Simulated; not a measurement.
A relaxation computed with an electronic-structure code, from input to last step.

```yaml
crystal:
  lattice:
    - [2.8197236477, 1.627968207, 3.4602663446]
    - [-2.8197236477, 1.627968207, 3.4602663446]
    - [0.0, -3.255936414, 3.4602663446]
  atoms:
    - { symbol: Rb, position: [0.505086, 0.505086, 0.505086] }
    - { symbol: "N", position: [0.966257, 0.966257, 0.966257] }
    - { symbol: O, position: [0.0951, 0.705558, 0.0951] }
    - { symbol: O, position: [0.705558, 0.0951, 0.0951] }
    - { symbol: O, position: [0.0951, 0.0951, 0.705558] }
basis:
  ecutwfc: 420
kpoints:
  mp_grid: { grid: [6, 6, 6] }
hamiltonian:
  xc: pbe
scf:
  occupations: { method: gaussian, width: 0.02 }
output:
  forces: true
  stress: true
  eigenvalues: true
relax:
  adjacent_minimum: "off"
  f_tol: 0.005
  max_steps: 80
  cell: { stress_tol: 0.05 }
```

```bash
dft run input.yaml --threads 1 --pin off --max-ram 2560MiB --backend cpu --events-out ev --progress --plain --runs-dir out
```

Theory: DFT PBE, scalar-relativistic, plane waves, PAW.

Of 10 frames 9 are shown, positions in Å and forces in eV/Å; the SCF threshold varies from step to step. Steps run on the plane waves of an earlier cell, with a Pulay correction in the pressure. The basis is chosen afresh for the last frame, the zero of the energies, and at times for earlier ones too; energy and pressure step there, also at an unchanged geometry. The mark taken_back stands on steps that the optimiser undid.

```xyz
5
Lattice="2.8197 1.6280 3.4603 -2.8197 1.6280 3.4603 0.0000 -3.2559 3.4603" Properties=species:S:1:pos:R:3:forces:R:3 pbc="T T T" step=1 free_energy_over_end_meV_per_atom=2.32 pressure_GPa=-0.15
Rb    0.0000    0.0000    5.2432    0.0000    0.0000    0.1329
N     0.0000    0.0000   10.0305    0.0000    0.0000   -0.0381
O    -1.7213    0.9938    3.0996   -0.2195    0.1267   -0.0316
O     1.7213    0.9938    3.0996    0.2195    0.1267   -0.0316
O     0.0000   -1.9876    3.0996    0.0000   -0.2535   -0.0316
5
Lattice="2.8475 1.6440 3.4489 -2.8475 1.6440 3.4489 0.0000 -3.2880 3.4489" Properties=species:S:1:pos:R:3:forces:R:3 pbc="T T T" step=2 free_energy_over_end_meV_per_atom=1.55 pressure_GPa=-0.23
Rb    0.0000    0.0000    5.3226    0.0000    0.0000   -0.0097
N     0.0000    0.0000    9.9643    0.0000    0.0000    0.3039
O    -1.7511    1.0110    3.0684   -0.0421    0.0243   -0.0981
O     1.7511    1.0110    3.0684    0.0421    0.0243   -0.0981
O     0.0000   -2.0220    3.0684    0.0000   -0.0486   -0.0981
5
Lattice="2.8555 1.6487 3.4367 -2.8555 1.6487 3.4367 0.0000 -3.2973 3.4367" Properties=species:S:1:pos:R:3:forces:R:3 pbc="T T T" step=3 free_energy_over_end_meV_per_atom=2.81 pressure_GPa=-0.18 taken_back
Rb    0.0000    0.0000    5.3276    0.0000    0.0000   -0.0377
N     0.0000    0.0000    9.9491    0.0000    0.0000   -0.5920
O    -1.7601    1.0162    3.0429    0.0203   -0.0117    0.2100
O     1.7601    1.0162    3.0429   -0.0203   -0.0117    0.2100
O     0.0000   -2.0323    3.0429    0.0000    0.0234    0.2100
5
Lattice="2.8470 1.6437 3.4388 -2.8470 1.6437 3.4388 0.0000 -3.2875 3.4388" Properties=species:S:1:pos:R:3:forces:R:3 pbc="T T T" step=4 free_energy_over_end_meV_per_atom=0.92 pressure_GPa=-0.13
Rb    0.0000    0.0000    5.3060    0.0000    0.0000   -0.0076
N     0.0000    0.0000    9.9439    0.0000    0.0000    0.0056
O    -1.7510    1.0110    3.0567   -0.0214    0.0123    0.0007
O     1.7510    1.0110    3.0567    0.0214    0.0123    0.0007
O     0.0000   -2.0219    3.0567    0.0000   -0.0247    0.0007
5
Lattice="2.8473 1.6439 3.4279 -2.8473 1.6439 3.4279 0.0000 -3.2878 3.4279" Properties=species:S:1:pos:R:3:forces:R:3 pbc="T T T" step=5 free_energy_over_end_meV_per_atom=0.68 pressure_GPa=-0.06
Rb    0.0000    0.0000    5.2885    0.0000    0.0000   -0.0042
N     0.0000    0.0000    9.9133    0.0000    0.0000   -0.0179
O    -1.7516    1.0113    3.0470   -0.0083    0.0048    0.0074
O     1.7516    1.0113    3.0470    0.0083    0.0048    0.0074
O     0.0000   -2.0225    3.0470    0.0000   -0.0096    0.0074
5
Lattice="2.8499 1.6454 3.4072 -2.8499 1.6454 3.4072 0.0000 -3.2908 3.4072" Properties=species:S:1:pos:R:3:forces:R:3 pbc="T T T" step=6 free_energy_over_end_meV_per_atom=0.39 pressure_GPa=0.04
Rb    0.0000    0.0000    5.2575    0.0000    0.0000   -0.0001
N     0.0000    0.0000    9.8530    0.0000    0.0000   -0.0134
O    -1.7545    1.0130    3.0283    0.0106   -0.0061    0.0045
O     1.7545    1.0130    3.0283   -0.0106   -0.0061    0.0045
O     0.0000   -2.0260    3.0283    0.0000    0.0122    0.0045
5
Lattice="2.8525 1.6469 3.4024 -2.8525 1.6469 3.4024 0.0000 -3.2938 3.4024" Properties=species:S:1:pos:R:3:forces:R:3 pbc="T T T" step=7 free_energy_over_end_meV_per_atom=0.41 pressure_GPa=-0.01
Rb    0.0000    0.0000    5.2510    0.0000    0.0000    0.0004
N     0.0000    0.0000    9.8386    0.0000    0.0000   -0.0007
O    -1.7569    1.0143    3.0239   -0.0037    0.0022    0.0001
O     1.7569    1.0143    3.0239    0.0037    0.0022    0.0001
O     0.0000   -2.0287    3.0239    0.0000   -0.0043    0.0001
5
Lattice="2.8525 1.6469 3.4024 -2.8525 1.6469 3.4024 0.0000 -3.2938 3.4024" Properties=species:S:1:pos:R:3:forces:R:3 pbc="T T T" step=8 free_energy_over_end_meV_per_atom=0.01 pressure_GPa=0.02
Rb    0.0000    0.0000    5.2510    0.0000    0.0000    0.0003
N     0.0000    0.0000    9.8386    0.0000    0.0000   -0.0007
O    -1.7569    1.0143    3.0239   -0.0052    0.0030    0.0001
O     1.7569    1.0143    3.0239    0.0052    0.0030    0.0001
O     0.0000   -2.0287    3.0239    0.0000   -0.0060    0.0001
5
Lattice="2.8581 1.6501 3.3905 -2.8581 1.6501 3.3905 0.0000 -3.3002 3.3905" Properties=species:S:1:pos:R:3:forces:R:3 pbc="T T T" step=10 free_energy_over_end_meV_per_atom=0.00 pressure_GPa=0.01
Rb    0.0000    0.0000    5.2349    0.0000    0.0000    0.0006
N     0.0000    0.0000    9.8035    0.0000    0.0000   -0.0001
O    -1.7625    1.0176    3.0127    0.0010   -0.0006   -0.0002
O     1.7625    1.0176    3.0127   -0.0010   -0.0006   -0.0002
O     0.0000   -2.0352    3.0127    0.0000    0.0011   -0.0002
```

It took 18 s on 1 thread of AMD EPYC 9R45 96-Core Processor (Zen 5) (shared host), peak memory 0.49 GiB.